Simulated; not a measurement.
**Field gradients of SiO2 from run to run**

Cell of run 1: a Materials Project structure (computed, not necessarily an observed phase).

```cif
data_SiO2
_symmetry_space_group_name_H-M 'P3_121'
_symmetry_Int_Tables_number 152
_cell_length_a 4.9150
_cell_length_b 4.9150
_cell_length_c 5.4313
_cell_angle_alpha 90.000
_cell_angle_beta 90.000
_cell_angle_gamma 120.000
loop_
_atom_site_label
_atom_site_type_symbol
_atom_site_symmetry_multiplicity
_atom_site_Wyckoff_symbol
_atom_site_fract_x
_atom_site_fract_y
_atom_site_fract_z
Si Si 3 a 0.5311 0.5311 0.0000
O O 6 c 0.2692 0.4134 0.7849
```

One atom of each set is listed.

Relaxed positions (PBE, cell held):

Si (0.5334, 0.5334, 0.0000)
O (0.2733, 0.4103, 0.7804)

All runs are DFT with the program (plane waves and PAW, scalar-relativistic unless spin–orbit coupling is named, Γ-centred meshes, Fermi–Dirac smearing where given) in this cell.

Run 1: PBE, atoms as given; 420 eV, 6×6×5 k-points, smearing 0.01 eV.
Run 2: r2SCAN, atoms as given; 500 eV, 6×6×5 k-points, smearing 0.01 eV.
Run 3: PBE, atoms relaxed; 420 eV, 6×6×5 k-points, smearing 0.01 eV.
Run 4: r2SCAN, at the relaxed atoms; 500 eV, 6×6×5 k-points, smearing 0.01 eV.

| run | Si V_zz (η) | O V_zz (η) |
| --- | --- | --- |
| 1 | 0.82 (0.51) | 9.25 (0.20) |
| 2 | 0.79 (0.51) | 9.10 (0.20) |
| 3 | 0.70 (0.50) | 9.38 (0.24) |
| 4 | ? | ? |

V_zz in 10²¹ V/m².

(1) Estimate the row of run 4.

## Answers

(1) Si: 0.67 (0.51); O: 9.25 (0.24). It lies nearest to run 3, from whose tensors on these sites it differs by 0.13 at most (largest principal value of the difference, on O). Taken one at a time, the positions of the atoms (as given or relaxed) move the tensors on these sites by up to 0.29 (largest principal value of the change, on O), the functional (r2SCAN with its higher cutoff) by 0.15 (O).

In runs 1, 4 the atoms aren't at the calculated equilibrium (largest force 0.28, 0.29 eV/Å). The cell isn't the equilibrium one in run 1 (calculated pressure 6 GPa), and the entry's cell may itself be off.

Cost: 4 timed runs behind this (inputs of 9 atoms) took 17 to 44 s of wall time each, on one thread of Arm Neoverse V1. Launch command: `dft run input.yaml --threads 1 --pin off --max-ram 3072MiB --backend cpu --events-out ev --progress --plain --runs-dir out`. The hosts were shared, and the program was a development build.
